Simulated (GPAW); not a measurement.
Crystal: SnS2 (Berndtite-2T).

```
Sn S
1.0
     3.63900    0.00000    0.00000
    -1.81950    3.15147    0.00000
     0.00000    0.00000    5.86800
Sn S
1 2
Direct
  0.00000 0.00000 0.00000
  0.66667 0.33333 0.75000
  0.33333 0.66667 0.25000
```

Base run:

```yaml
Program: GPAW 26.7.0
Functional: M06-L
Potentials_or_basis: GPAW PAW data sets (gpaw-data 1.2.1)
Cutoff: 600 eV
Basis: pw
k_mesh: 6 × 6 × 3
Occupations: fermi-dirac, width 0.05 eV
Spin: spin-orbit coupling, no magnetisation
```

Its results: band gap on the k mesh 1.83 eV, indirect (least direct gap 2.44 eV); pressure 0.4 GPa; largest force 0.145 eV/Å.

Task: The run is repeated on the same cell with these changes: functional from M06-L to mBEEF; spin axis phi (degrees) from 0 to 45. What comes out?

Result: Band gap on the k mesh 1.88 eV, indirect (least direct gap 2.46 eV); pressure 2.1 GPa; largest force 0.279 eV/Å.

Caveats: spin-orbit coupling was added after a scalar SCF, so levels and gaps hold it while energy, forces, pressure and moments don't; this program's spin-orbit splittings come out too wide for heavy elements; the PAW data sets were made with another functional, which shifts forces and pressure a little.

Wall time of the runs with 3 atoms in the input: mBEEF band structure, 2.8 min on one thread of Intel Xeon 6975P-C (Granite Rapids); M06-L band structure, 3.8 min on one thread of Intel Xeon Platinum 8488C (Sapphire Rapids). This isn't a like-for-like benchmark. The hosts were shared with other jobs, which can slow a run.
